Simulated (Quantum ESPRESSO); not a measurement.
## AgAu: equation of state with LDA

Crystal: AgAu.

```
Au Ag
1.0
     1.45759    0.84154    4.73064
    -1.45759    0.84154    4.73064
     0.00000   -1.68308    4.73064
Au Ag
1 1
Direct
  0.50000 0.50000 0.50000
  0.00000 0.00000 0.00000
```

The cell comes from a database or a generator and needn't be the stable form of this composition.

* Program: Quantum ESPRESSO 7.5
* Task: equation of state
* Functional: LDA
* Potentials or basis: GBRV 1.5 LDA
* Cutoff: 762 eV
* Density cutoff: 6095 eV
* k mesh: 11 × 11 × 11
* Occupations: fermi-dirac, width 0.05 eV
* Spin: no spin polarisation
* Form of the LDA correlation: PZ81
* Mixing beta: 0.5
* Most SCF iterations: 120
* SCF threshold: 4e-10 Ry

| Item | Value |
| --- | --- |
| Equilibrium volume | 16.27 Å³/atom (rough: see the caveat) |
| Bulk modulus at fixed shape and positions | 168 GPa (rough) |

Energy against volume, from the lowest point:
```csv
volume (Å³/atom),energy (meV/atom)
16.364,0.00
16.712,5.55
17.060,17.61
17.408,35.29
17.756,57.82
18.104,84.52
18.453,114.76
```

All runs of the series together: 13 min on 2 threads of Arm Neoverse V1, with other jobs on the host.

Caveat: the minimum lies near or beyond the end of the volumes run; the cell was scaled at fixed shape and fractional positions, which overstates the stiffness of a crystal with free parameters, most of all of layers and chains. Spin-orbit coupling is left out, which matters for the levels of Au.
